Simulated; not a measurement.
# CaSi2Ni2: other elements on the same sites

Aim: put other elements on the sites of CaSi2Ni2 (Ni → Co, Si → P), relax each crystal within the symmetry of the start, and see how size, gap and stability follow.

A COD entry behind a cell of this session may itself be a prediction, so a difference from it is no test against experiment.

Program: an electronic-structure code. Level of theory: DFT PBEsol, scalar-relativistic, plane waves, PAW. These are calculated values, not measurements.

1 further run of the same task is left out (set aside as unsound or not needed). Runs told in other sessions of the task aren't counted.

### 1 The structure to begin with

It takes space group I4/mmm (No. 139, tetragonal). Conventional cell: a = 3.937 Å, b = 3.937 Å, c = 9.600 Å, α = 90.00°, β = 90.00°, γ = 90.00°. Ca (site symmetry 4/mmm) has 8 Si at 3.05 Å and 8 Ni at 3.10 Å in its first shell of neighbours. Around Si (site symmetry 4mm) lie 4 Ni at 2.28 Å and 1 Si at 2.49 Å and 4 Ca at 3.05 Å. Around Ni (site symmetry -4m2) lie 4 Si at 2.28 Å.

Coordinates:

```
Ca Si Ni
1.0
    -1.96870    1.96870    4.79979
     1.96870   -1.96870    4.79979
     1.96870    1.96870   -4.79979
Ca Si Ni
1 2 2
Direct
  0.00000 0.00000 0.00000
  0.37013 0.37013 0.00000
  0.62987 0.62987 0.00000
  0.25000 0.75000 0.50000
  0.75000 0.25000 0.50000
```

It is the result of an earlier relaxation at this level (volume 14.88 Å³/atom; gap on the mesh: none (metal)).

### 2 Swap Ni → Co, Si → P

CaCo2P2 starts from the relaxed positions of CaSi2Ni2, with all lengths scaled by 0.996, a guess from tabulated radii. Atoms that may carry a moment start with parallel spins.

### 3 A first look at the start (CaCo2P2)

Contents of input.yaml:

```yaml
crystal:
  lattice:
    - [-1.9605198952, 1.9605198952, 4.7798565704]
    - [1.9605198952, -1.9605198952, 4.7798565704]
    - [1.9605198952, 1.9605198952, -4.7798565704]
  atoms:
    - { symbol: Ca, position: [0.0, 0.0, 0.0] }
    - { symbol: P, position: [0.370127016, 0.370127016, 0.0] }
    - { symbol: P, position: [0.629872984, 0.629872984, 0.0] }
    - { symbol: Co, position: [0.25, 0.75, 0.5], spin: 3.0 }
    - { symbol: Co, position: [0.75, 0.25, 0.5], spin: 3.0 }
basis:
  ecutwfc: 420
kpoints:
  mp_grid: { grid: [6, 6, 6] }
hamiltonian:
  xc: pbesol
scf:
  occupations: { method: gaussian, width: 0.1 }
  lower_state_search: "off"
output:
  forces: true
  stress: true
  eigenvalues: true
  populations: true
magnetization:
  spin_polarized: true
```

On the command line:

```bash
$ dft run input.yaml --threads 1 --pin off --max-ram 2560MiB --backend cpu --events-out ev --progress --plain --runs-dir out
```

What it wrote:

```text
[... 47 lines left out ...]
SCF 1 converged in 13 iterations: F = -13464.357891 eV  dr2 = 1.55e-9
SCF converged after 13 iterations
Magnetization: 1.2602 μB (27.6301 up, 26.3699 down)
Absolute magnetization: 1.3951 μB (∫|ρ↑−ρ↓|, with the PAW one-centre terms)
Spin contamination: 0.0242 ħ² per cell (⟨S²⟩ above its minimum at these occupations)
Per-site moments (μB) at R_I (Å): [(0.0070099733889797105, 1.2531257873443544), (0.006306123861395547, 0.9372390755124912), (0.006306123861395526, 0.9372390755124912), (0.617069531850107, 0.9372390755124912), (0.6170695318501072, 0.9372390755124912)]
Free energy (F): -13464.357891 eV
Harris-Foulkes:  -13464.357891 eV  (|F-HF|=1.07e-9)
Internal energy: -13464.346394 eV  (E = F + TS)
E sigma→0 (E₀):  -13464.352143 eV
Entropy (-TS):   -0.011497 eV (-2.299 meV/atom)
Fermi energy:    12.821482 eV
--- Per-component energies (eV) ---
  E_band       = -707.760350
  E_kinetic    = 1334.069197
  E_local      = -8775.216698  (includes V_loc(G=0)·N_el)
  E_nonlocal   = 1048.081981
  E_hartree    = 3726.008446
  E_xc         = -576.448610
  E_vxc        = -704.976627  (∫ρ·V_xc dr)
  E_paw        = -4914.205888  (= ΣΔE_a)
  E_vpaw       = -1061.738789  (= ΣTr[D̂ρ^β])
  E_aug_tail   = 0.000112  (compensation charges beyond the density's cutoff)
  E_ewald      = -5307.222759
  E_core_change = 0.587825  (= ΣΔE_core)
  E_smearing   = -0.011497  (= −TS)
  E_closure    = 0.000000  (closes the sum)
  Σ components = -13464.357891   (vs F -13464.357891, Δ=0.00e0)
--- Forces (eV/Å), atoms counted from 1 ---
  atom   1  Ca     0.00000000     0.00000000     0.00000000
  atom   2  P      0.00000000    -0.00000000    -0.58489069
  atom   3  P     -0.00000000    -0.00000000     0.58489069
  atom   4  Co     0.00000000     0.00000000     0.00000000
  atom   5  Co     0.00000000     0.00000000     0.00000000
  max |Σ_I F_I| component: 1.11e-16 eV/Å
--- Stress (GPa, compression-positive) ---
      -11.343035       0.000000       0.000000
        0.000000     -11.343035       0.000000
        0.000000       0.000000      -8.048110
  P = ⅓ Tr σ = -10.2447 GPa (-102.447 kbar)
--- Band table (eV; the first three rows and the last of 60) ---
  k-point 0 ↑: bands = ["-82.1212", "-82.1123", "-45.6764", "-45.6764", "-45.6243", "-45.6243", "-45.3844", "-45.3735", "-27.3077", "-8.4617", "-8.4617", "-8.4596", "-0.4398", "2.9730", "6.0614", "8.5574", "8.5574", "9.4110", "9.4113", "9.4989", "9.4989", "11.2326", "11.2481", "11.6342", "11.8147", "11.8147", "12.0012", "13.3980", "13.8523", "13.8523", "16.2667", "16.7118", "16.8202", "16.8682", "17.6210", "18.5719"]
  k-point 1 ↑: bands = ["-82.1201", "-82.1134", "-45.6779", "-45.6621", "-45.6389", "-45.6230", "-45.3830", "-45.3748", "-27.3046", "-8.4956", "-8.4843", "-8.4528", "-0.0666", "2.9181", "6.3298", "7.9511", "8.5690", "8.6180", "9.5243", "9.6469", "9.7253", "11.1281", "11.1344", "11.3798", "11.3950", "11.5835", "12.3581", "12.4447", "13.1069", "15.6677", "16.4509", "16.7040", "17.5359", "17.5697", "18.4166", "18.4180"]
  k-point 2 ↑: bands = ["-82.1178", "-82.1156", "-45.6810", "-45.6680", "-45.6336", "-45.6206", "-45.3802", "-45.3775", "-27.2986", "-8.5429", "-8.5295", "-8.4406", "0.6571", "2.8626", "6.3707", "7.3230", "7.9262", "8.5826", "9.5801", "9.8986", "10.1288", "10.6590", "10.7715", "11.1400", "11.3563", "11.3794", "11.8026", "12.4276", "12.6150", "15.0527", "16.3443", "17.0317", "17.3562", "17.7643", "17.8111", "18.5703"]
  k-point 29 ↓: bands = ["-81.3853", "-81.3761", "-44.8938", "-44.8938", "-44.8401", "-44.8401", "-44.7982", "-44.7868", "-27.3017", "-8.4834", "-8.4520", "-8.4520", "0.7419", "0.9974", "7.2524", "9.0622", "9.0622", "9.0947", "9.0947", "10.0175", "10.2805", "11.0100", "12.0712", "12.3522", "12.3522", "12.7288", "13.1178", "14.4666", "14.5443", "15.6816", "15.6816", "15.8400", "16.6923", "17.2507", "17.6371", "17.6371"]
--- Löwdin populations: 5 sites ---
  site symbol       q [e]    m [muB]
     0     Ca      8.4749    -0.0047
     1      P      5.5101     0.0458
     2      P      5.5101     0.0458
     3     Co     16.7031     0.6050
     4     Co     16.7031     0.6050
  spilling = 0.020346 (of n_electrons = 54.000000)
```

Run time: 19 s. Hardware: 1 thread of Arm Neoverse V2, shared host; peak memory 0.44 GiB.

By site:

| atom | moment in the atom's sphere (μB) | Löwdin electrons |
| --- | --- | --- |
| Ca1 | 0.01 | 8.47 |
| P2 | 0.01 | 5.51 |
| P3 | 0.01 | 5.51 |
| Co4 | 0.62 | 16.70 |
| Co5 | 0.62 | 16.70 |

The Löwdin counts miss 1.10 of the 54 electrons, which the atomic orbitals do not span, so they are no charges.

Read-out: pressure -10.2 GPa, largest force 0.58 eV/Å, gap on this mesh none (metal). With stress or forces this large, a rough relaxation on a coarse mesh goes ahead of the careful one.

### 4 Rough relaxation on the coarse mesh (CaCo2P2)

Contents of input.yaml:

```yaml
crystal:
  lattice:
    - [-1.9605198952, 1.9605198952, 4.7798565704]
    - [1.9605198952, -1.9605198952, 4.7798565704]
    - [1.9605198952, 1.9605198952, -4.7798565704]
  atoms:
    - { symbol: Ca, position: [0.0, 0.0, 0.0] }
    - { symbol: P, position: [0.370127016, 0.370127016, 0.0] }
    - { symbol: P, position: [0.629872984, 0.629872984, 0.0] }
    - { symbol: Co, position: [0.25, 0.75, 0.5], spin: 0.68 }
    - { symbol: Co, position: [0.75, 0.25, 0.5], spin: 0.68 }
basis:
  ecutwfc: 420
kpoints:
  mp_grid: { grid: [8, 8, 8] }
hamiltonian:
  xc: pbesol
scf:
  occupations: { method: gaussian, width: 0.1 }
output:
  forces: true
  stress: true
  eigenvalues: true
  populations: true
magnetization:
  spin_polarized: true
relax:
  adjacent_minimum: "off"
  f_tol: 0.05
  max_steps: 60
  cell: { stress_tol: 0.5 }
```

On the command line:

```bash
$ dft run input.yaml --threads 1 --pin off --max-ram 2560MiB --backend cpu --events-out ev --progress --plain --runs-dir out
```

What it wrote:

```text
Warning: RAYON_NUM_THREADS=1 ignored (pool sized by the plan → 1); use --threads N
Engine: dft, aarch64-unknown-linux-gnu
Pseudopotentials: kind: paw
Pseudopotential: Ca, paw, valence charge 10, recommended cutoff 420 eV (normal), Ca.paw
Pseudopotential: P, paw, valence charge 5, recommended cutoff 420 eV (normal), P.paw
Pseudopotential: Co, paw, valence charge 17, recommended cutoff 420 eV (normal), Co.paw
Functional definition: PBEsol
  exchange = pbesol_x
  correlation = pbesol_c
Crystal: 5 atoms, lattice volume = 73.488 Å³
Basis set: ecut = 420 eV, 1475 PW (Γ), exchange–correlation on 80×80×80 points (8 copies of the dense FFT grid, shifted against one another)
Bands: 34, of which v1, the nominal top of the filled ones, is band 27 counted from 1 (26 counted from 0)
Symmetry: 16 space group operations
Space group: I4/mmm (ITA 139), of the structure as read, at distance tolerance 4.2e-5 Å
Magnetic group: BNS 139.531 (UNI 1191), of the structure as read, at distance tolerance 4.2e-5 Å
k-points: 59 of 512
Non-local potential: Ca, projectors of the file, l = 0: 3, l = 1: 2, l = 2: 2
Non-local potential: P, projectors of the file, l = 0: 2, l = 1: 2, l = 2: 2
Non-local potential: Co, projectors of the file, l = 0: 3, l = 1: 2, l = 2: 3, l = 3: 1
PAW form: soft (Blöchl's): semilocal exchange-correlation on the pseudo side does not see the compensation charge
PAW frozen core: Ca, regenerated for the run's functional, and the local potential with it (the file was generated under x = pbe(κ = 0.804, μ = 0.2195149727645171), c = pbe(β = 0.06672455060314922))
PAW frozen core: P, regenerated for the run's functional, and the local potential with it (the file was generated under x = pbe(κ = 0.804, μ = 0.2195149727645171), c = pbe(β = 0.06672455060314922))
PAW frozen core: Co, regenerated for the run's functional, and the local potential with it (the file was generated under x = pbe(κ = 0.804, μ = 0.2195149727645171), c = pbe(β = 0.06672455060314922))
PAW one-centre angular grid: Ca, 110 points (default); XC on 64 Gauss nodes
PAW one-centre angular grid: P, 110 points (default); XC on 64 Gauss nodes
PAW one-centre angular grid: Co, 590 points (default); XC on 64 Gauss nodes
Initial density: superposition of atomic densities (chi_scale 0.1, normalization cell, long waves kept (reshape's long-wave potential 0.00 eV rms))
Starting moments: Σ|m| = 1.36 μB on 2 of 5 sites
Initial wavefunctions: pseudopotential atomic-orbital guess
Functional: x = pbesol(κ = 0.804, μ = 0.12345679012345678), c = pbesol(β = 0.046)
SCF iter   1: F=—  HF=-13466.959521 eV  |F-HF|=—  |Δ(HF+E_count)|=         —  Δρ=9.75e-2 (↑9.75e-2 ↓9.04e-2)  dr2=1.96e1  dr2_m=3.10e-2  M=1.012 μB ∫|m|=1.262 μB  β_m=0.30  ethr=3.10e-3  ⟨swp⟩=7.5  Hψ=18971  notcnv=0
Mixer restart at iter 1: flushing history
preconditioner: auto → Kerker (q_TF=auto, 2.592 Å⁻¹)  [metal: Δε(μ)=0.008 eV  Ē_g=9.589 eV  σ=0.100 eV  W_gap=0.05  n_scr=22 (ndim 8)  ℏωp=26.0 eV  f_vac=0.000  D(μ)=5.57/eV (n_scr^D=76)]
spin=Collinear: Kerker preconditioning applied to the charge; magnetization (m = ρ↑ − ρ↓) channel mixes plain (no charge-response kernel on spin).
SCF iter   2: F=—  HF=-13460.900038 eV  |F-HF|=—  |Δ(HF+E_count)|=    6.06e0  Δρ=1.80e-2 (↑1.70e-2 ↓1.80e-2)  dr2=7.13e-1  dr2_m=5.71e-2  M=1.224 μB ∫|m|=1.377 μB  β_m=0.30  ethr=3.10e-3  ⟨swp⟩=3.3  Hψ=9340  notcnv=0  defer=203
SCF iter   3: F=—  HF=-13461.907098 eV  |F-HF|=—  |Δ(HF+E_count)|=    1.01e0  Δρ=1.58e-2 (↑1.58e-2 ↓1.37e-2)  dr2=4.03e-1  dr2_m=3.81e-2  M=1.257 μB ∫|m|=1.391 μB  β_m=0.62  ethr=1.32e-3  ⟨swp⟩=2.1  Hψ=6331  notcnv=0  defer=216
SCF iter   4: F=—  HF=-13464.005754 eV  |F-HF|=—  |Δ(HF+E_count)|=    2.10e0  Δρ=2.10e-2 (↑2.10e-2 ↓1.80e-2)  dr2=1.04e0  dr2_m=4.86e-3  M=1.304 μB ∫|m|=1.414 μB  β_m=0.81  ethr=7.46e-4  ⟨swp⟩=3.1  Hψ=6756  notcnv=0  defer=216
SCF iter   5: F=—  HF=-13464.357097 eV  |F-HF|=—  |Δ(HF+E_count)|=   3.51e-1  Δρ=4.44e-3 (↑4.27e-3 ↓4.44e-3)  dr2=3.96e-2  dr2_m=4.18e-4  M=1.265 μB ∫|m|=1.391 μB  β_m=0.83  ethr=7.46e-4  ⟨swp⟩=3.1  Hψ=8598  notcnv=0  defer=216
SCF iter   6: F=—  HF=-13464.357250 eV  |F-HF|=—  |Δ(HF+E_count)|=         —  Δρ=1.60e-3 (↑1.60e-3 ↓1.22e-3)  dr2=1.56e-2  dr2_m=2.84e-4  M=1.275 μB ∫|m|=1.404 μB  β_m=0.83  ethr=7.33e-5  ⟨swp⟩=2.0  Hψ=6225  notcnv=0  defer=216
Mixer restart at iter 6: flushing history
SCF iter   7: F=—  HF=-13464.356870 eV  |F-HF|=—  |Δ(HF+E_count)|=   3.80e-4  Δρ=1.87e-3 (↑1.87e-3 ↓1.85e-3)  dr2=6.03e-3  dr2_m=4.28e-6  M=1.271 μB ∫|m|=1.405 μB  β_m=0.71  ethr=2.88e-5  ⟨swp⟩=2.0  Hψ=5639  notcnv=0  defer=216
SCF iter   8: F=—  HF=-13464.356396 eV  |F-HF|=—  |Δ(HF+E_count)|=   4.74e-4  Δρ=1.60e-3 (↑1.60e-3 ↓1.25e-3)  dr2=6.46e-3  dr2_m=2.39e-5  M=1.276 μB ∫|m|=1.408 μB  β_m=0.64  ethr=1.12e-5  ⟨swp⟩=2.0  Hψ=7655  notcnv=0  defer=216
SCF iter   9: F=—  HF=-13464.354993 eV  |F-HF|=—  |Δ(HF+E_count)|=   1.40e-3  Δρ=5.18e-4 (↑5.18e-4 ↓3.73e-4)  dr2=4.64e-4  dr2_m=1.03e-5  M=1.272 μB ∫|m|=1.409 μB  β_m=0.82  ethr=1.12e-5  ⟨swp⟩=2.0  Hψ=5307  notcnv=0  defer=216
SCF iter  10: F=—  HF=-13464.355277 eV  |F-HF|=—  |Δ(HF+E_count)|=   2.85e-4  Δρ=2.30e-4 (↑2.30e-4 ↓1.96e-4)  dr2=1.07e-4  dr2_m=2.71e-7  M=1.272 μB ∫|m|=1.409 μB  β_m=0.81  ethr=8.60e-7  ⟨swp⟩=2.1  Hψ=5594  notcnv=0  defer=211
SCF iter  11: F=—  HF=-13464.355267 eV  |F-HF|=—  |Δ(HF+E_count)|=   1.05e-5  Δρ=1.08e-4 (↑1.08e-4 ↓1.04e-4)  dr2=2.38e-5  dr2_m=1.66e-8  M=1.272 μB ∫|m|=1.409 μB  β_m=0.91  ethr=1.98e-7  ⟨swp⟩=2.0  Hψ=5352  notcnv=0  defer=211
SCF iter  12: F=—  HF=-13464.355268 eV  |F-HF|=—  |Δ(HF+E_count)|=   1.40e-6  Δρ=2.82e-5 (↑2.79e-5 ↓2.82e-5)  dr2=1.52e-6  dr2_m=3.84e-10  M=1.272 μB ∫|m|=1.409 μB  β_m=0.95  ethr=4.41e-8  ⟨swp⟩=2.0  Hψ=4902  notcnv=0  defer=210
SCF iter  13: F=—  HF=-13464.355268 eV  |F-HF|=—  |Δ(HF+E_count)|=   4.95e-8  Δρ=3.67e-6 (↑3.54e-6 ↓3.67e-6)  dr2=3.43e-8  dr2_m=1.76e-11  M=1.272 μB ∫|m|=1.409 μB  β_m=0.98  ethr=2.82e-9  ⟨swp⟩=2.0  Hψ=4972  notcnv=0  defer=210
iter 14 did not close the SCF: its close was put off until two iterations running show no level that it waits for move by more than its bar (scf_convergence_deferred on its scf_iter line)
SCF iter  14: F=-13464.355268 eV  HF=-13464.355268 eV  |F-HF|=7.36e-9  |Δ(HF+E_count)|=  7.35e-10  Δρ=1.90e-6 (↑1.78e-6 ↓1.90e-6)  dr2=9.42e-9  dr2_m=3.95e-12  M=1.272 μB ∫|m|=1.409 μB  β_m=0.99  ethr=6.34e-11  ⟨swp⟩=9.3  Hψ=18884  notcnv=0
SCF iter  15: F=-13464.355268 eV  HF=-13464.355268 eV  |F-HF|=1.38e-10  |Δ(HF+E_count)|=  7.20e-10  Δρ=3.19e-7 (↑2.74e-7 ↓3.19e-7)  dr2=1.83e-10  dr2_m=4.54e-13  M=1.272 μB ∫|m|=1.409 μB  ethr=1.74e-11  ⟨swp⟩=1.9  Hψ=9590  notcnv=0
SCF 1 converged in 15 iterations: F = -13464.355268 eV  dr2 = 1.83e-10
relax step   1: F+E_penalty+E_count = -13464.35526818 eV  Δ(F+E_penalty+E_count) = +0.000e0 eV  max|allowed force component| = 6.362e-1 eV/Å  Δτ_max = 0.0000 Å  P = -10.147 GPa  Ω = 73.488 Å³  (15 SCF iters, dr2 threshold 1.00e-7 eV, accepted)
[... 19 lines left out ...]
relax step   2: F+E_penalty+E_count = -13464.53084044 eV  Δ(F+E_penalty+E_count) = -1.756e-1 eV  max|allowed force component| = 3.686e-1 eV/Å  Δτ_max = 0.0119 Å  P = -3.910 GPa  Ω = 69.529 Å³  energy of the carried Pulay correction = +1.664e-3 eV  (10 SCF iters, dr2 threshold 5.00e-7 eV, accepted)
[... 16 lines left out ...]
relax step   3: F+E_penalty+E_count = -13464.55565634 eV  Δ(F+E_penalty+E_count) = -2.482e-2 eV  max|allowed force component| = 2.346e-2 eV/Å  Δτ_max = 0.0050 Å  P = +0.684 GPa  Ω = 67.461 Å³  energy of the carried Pulay correction = +2.570e-3 eV  (10 SCF iters, dr2 threshold 5.00e-7 eV, accepted)
[... 12 lines left out ...]
relax step   4: F+E_penalty+E_count = -13464.55658241 eV  Δ(F+E_penalty+E_count) = -9.261e-4 eV  max|allowed force component| = 4.917e-2 eV/Å  Δτ_max = 0.0019 Å  P = +0.015 GPa  Ω = 67.802 Å³  energy of the carried Pulay correction = +2.419e-3 eV  (7 SCF iters, dr2 threshold 5.00e-7 eV, accepted)
[... 15 lines left out ...]
relax step   5: F+E_penalty+E_count = -13464.55485956 eV  Δ(F+E_penalty+E_count) = +1.723e-3 eV  max|allowed force component| = 4.879e-2 eV/Å  Δτ_max = 0.0000 Å  P = -0.013 GPa  Ω = 67.802 Å³  stress off target by 1.56e-1 GPa  SCF on the basis re-selected at this cell (its energy is not comparable with the rows above)  (9 SCF iters)
basis re-selected at this cell: Δ(F+E_penalty+E_count) = +1.723e-3 eV, ΔP = -0.028 GPa vs the last step (what re-selecting the basis moved, of the pressure what is left beyond the Pulay correction that the steps carried, after the strain that the cell walked since its last selection, with what the two solves' SCF thresholds leave and, on support functions, any second-order correction that the steps lacked; it is no measure of the basis error at this ecutwfc). This SCF's stress stands 1.56e-1 GPa from its target on what of the cell is left free (relax.cell.stress_tol is 5.00e-1 GPa) and its largest allowed force component is 4.88e-2 eV/Å (relax.f_tol is 5.00e-2 eV/Å): within both
SCF converged after 9 iterations
an eigenvalue changed by more than its tolerance at an iteration that met the thresholds in force, so the SCF went on 1 time: the last check found none over its tolerance
Magnetization: 1.0435 μB (27.5217 up, 26.4783 down)
Absolute magnetization: 1.1599 μB (∫|ρ↑−ρ↓|, with the PAW one-centre terms)
Spin contamination: 0.0213 ħ² per cell (⟨S²⟩ above its minimum at these occupations)
Per-site moments (μB) at R_I (Å): [(0.008927439308392906, 1.2158845391503832), (0.0057700006427069935, 0.9123605410545316), (0.00577000064270698, 0.9123605410545318), (0.5079394608397684, 0.9123605410545316), (0.5079394608397684, 0.9123605410545316)]
Free energy (F): -13464.554860 eV
Harris-Foulkes:  -13464.554860 eV  (|F-HF|=6.91e-11)
Internal energy: -13464.538281 eV  (E = F + TS)
E sigma→0 (E₀):  -13464.546570 eV
Entropy (-TS):   -0.016578 eV (-3.316 meV/atom)
Fermi energy:    14.144268 eV
--- Per-component energies (eV) ---
  E_band       = -644.564604
  E_kinetic    = 1344.656213
  E_local      = -8585.808370  (includes V_loc(G=0)·N_el)
  E_nonlocal   = 1047.681021
  E_hartree    = 3661.013703
  E_xc         = -580.571325
  E_vxc        = -710.425279  (∫ρ·V_xc dr)
  E_paw        = -4914.711449  (= ΣΔE_a)
  E_vpaw       = -1062.694692  (= ΣTr[D̂ρ^β])
  E_aug_tail   = 0.000113  (compensation charges beyond the density's cutoff)
  E_ewald      = -5437.386013
  E_core_change = 0.587825  (= ΣΔE_core)
  E_smearing   = -0.016578  (= −TS)
  E_closure    = 0.000000  (closes the sum)
  Σ components = -13464.554860   (vs F -13464.554860, Δ=0.00e0)
--- Forces (eV/Å), atoms counted from 1 ---
  atom   1  Ca    -0.00000000     0.00000000    -0.00000000
  atom   2  P      0.00000000    -0.00000000    -0.04879240
  atom   3  P     -0.00000000    -0.00000000     0.04879240
  atom   4  Co     0.00000000     0.00000000     0.00000000
  atom   5  Co     0.00000000    -0.00000000     0.00000000
  max |Σ_I F_I| component: 4.64e-17 eV/Å
--- Stress (GPa, compression-positive) ---
       -0.098394       0.000000      -0.000000
        0.000000      -0.098394       0.000000
        0.000000       0.000000       0.156498
  P = ⅓ Tr σ = -0.0134 GPa (-0.134 kbar)
--- Band table (eV; the first three rows and the last of 118) ---
  k-point 0 ↑: bands = ["-80.8918", "-80.8777", "-44.4580", "-44.4580", "-44.3821", "-44.3821", "-44.1767", "-44.1602", "-25.7192", "-6.9240", "-6.9009", "-6.9009", "0.4000", "4.0495", "6.8933", "9.5609", "9.5609", "10.4018", "10.4104", "10.6562", "10.6562", "12.4158", "12.4252", "12.9103", "13.0816", "13.0816", "13.4041", "14.5458", "15.3265", "15.3265", "18.2147", "18.2905", "18.5647", "18.6038"]
[... 3 lines left out ...]
--- Relaxed structure (4 steps of the walk, 4 accepted, 1 SCFs on fresh bases) ---
  F+E_penalty+E_count = -13464.55485956 eV   max|allowed force component| = 4.879e-2 eV/Å   (the final SCF, on the basis selected at the relaxed cell)
  cell:  # Å, volume = 67.8023 Å³
    - [-1.8983993769655512, 1.8983993769655512, 4.703373490711225]
    - [1.8983993769655512, -1.8983993769655512, 4.703373490711225]
    - [1.8983993769655512, 1.8983993769655512, -4.703373490711225]
  atoms:
    - { symbol: Ca, position: [9.073093776073481e-20, 9.073093776073433e-20, -4.907946398120753e-34] }
    - { symbol: P, position: [0.37065055640158223, 0.37065055640158223, 4.0662541008743544e-34] }
    - { symbol: P, position: [0.6293494435984176, 0.6293494435984176, 4.446984846819052e-34] }
    - { symbol: Co, position: [0.24999999999999994, 0.7499999999999999, 0.49999999999999994] }
    - { symbol: Co, position: [0.7499999999999999, 0.24999999999999994, 0.49999999999999994] }
--- Löwdin populations: 5 sites ---
  site symbol       q [e]    m [muB]
     0     Ca      8.4611    -0.0065
     1      P      5.4673     0.0434
     2      P      5.4673     0.0434
     3     Co     16.7258     0.4959
     4     Co     16.7258     0.4959
  spilling = 0.021347 (of n_electrons = 54.000000)
```

Wall time 2.4 min (1 thread of Arm Neoverse V2, shared host); peak memory 0.55 GiB.

Step by step:

| step | energy from step 1 (eV/cell) | largest force component (eV/Å) | pressure (GPa) | volume (Å³) |
| --- | --- | --- | --- | --- |
| 1 | 0.0000 | 0.6362 | -10.15 | 73.49 |
| 2 | -0.1756 | 0.3686 | -3.91 | 69.53 |
| 3 | -0.2004 | 0.0235 | 0.68 | 67.46 |
| 4 | -0.2013 | 0.0492 | 0.01 | 67.80 |
| 5 | -0.1996 | 0.0488 | -0.01 | 67.80 |

Step 1 is the start. Step 5 repeats the geometry before it on a plane-wave basis chosen anew for that cell, so its energy need not be comparable with the rows above.

Lengths and angles in the start's conventional setting:

|  | before | after | change |
| --- | --- | --- | --- |
| a (Å) | 3.921 | 3.797 | -3.2 % |
| b (Å) | 3.921 | 3.797 | -3.2 % |
| c (Å) | 9.560 | 9.407 | -1.6 % |
| volume (Å³/atom) | 14.70 | 13.56 | -7.7 % |
| shortest distance (Å) | 2.272 | 2.212 | -2.7 % |
| space group (0.01 Å) | I4/mmm | I4/mmm | same |

Forces and stress were held to the start's 16 operations: a distortion of lower symmetry was not tested.

Site by site:

| atom | moment in the atom's sphere (μB) | Löwdin electrons |
| --- | --- | --- |
| Ca1 | 0.01 | 8.46 |
| P2 | 0.01 | 5.47 |
| P3 | 0.01 | 5.47 |
| Co4 | 0.51 | 16.73 |
| Co5 | 0.51 | 16.73 |

The Löwdin counts miss 1.15 of the 54 electrons, which the atomic orbitals do not span, so they are no charges.

(Part 1 of 2 ends here.)
